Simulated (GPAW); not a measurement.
Runs of GPAW 26.7.0 on CaHI. The structure is tetragonal, space group P4/nmm (No. 129). Conventional cell: a = 4.071 Å, b = 4.071 Å, c = 8.941 Å, α = 90.00°, β = 90.00°, γ = 90.00°. I (site symmetry 4mm) is surrounded by 4 Ca at 3.23 Å and 4 H at 3.55 Å. Around Ca (site symmetry 4mm) lie 4 H at 2.49 Å. H (site symmetry -4m2) is surrounded by 4 Ca at 2.49 Å. 

| task | level | potentials or basis | cell | k mesh | band path | band points | gap on the mesh (eV) | pressure (GPa) | largest force (eV/Å) |
| --- | --- | --- | --- | --- | --- | --- | --- | --- | --- |
| band structure | r2SCAN | GPAW PAW data sets (gpaw-data 1.2.1), pw | as given | 5 × 5 × 3 | GXMGZRAZ,XR,MA | 80 | 3.86 | -1.3 | 0.92 |
| single point | PBE | GPAW PAW data sets (gpaw-data 1.2.1), pw | atoms moved at random, drawn with an rms of 0.05 Å | 7 × 7 × 3 | - | - | 3.32 | -1.0 | 0.94 |
| single point | TB-mBJ | GPAW PAW data sets for LDA (gpaw-data 1.2.1), pw | as given | 6 × 6 × 4 | - | - | 3.97 | - | - |
| single point | PBE | GPAW PAW data sets (gpaw-data 1.2.1), pw | as given | 7 × 7 × 3 | - | - | (a) | -1.0 | 0.92 |

Alike in all rows: no spin polarisation; cutoff (eV) 600; smearing fermi-dirac 0.05 eV.

Problem. Fill in the values left out.

Solution. (a) 3.36.

Caveats: spin-orbit coupling is left out, which moves the levels of the heavy elements; the PAW data sets were made with another functional, which shifts forces and pressure a little (some runs); an odd mesh through Γ misses points on the zone boundary, where band edges often lie (some runs); a model potential gives levels but no total energy (some runs).

A k mesh can miss the band edges, and the runs leave out spin-orbit coupling on I.

Wall times with 6 atoms in the input: PBE single point (2 runs), 66 s to 4.2 min each on one thread of Arm Neoverse V1; TB-mBJ single point, 4.6 min on one thread of Arm Neoverse V2; r2SCAN band structure, 11 min on one thread of Arm Neoverse V2. The times give a sense of scale, and aren't a controlled comparison. The hosts were shared with other jobs, which can slow a run.
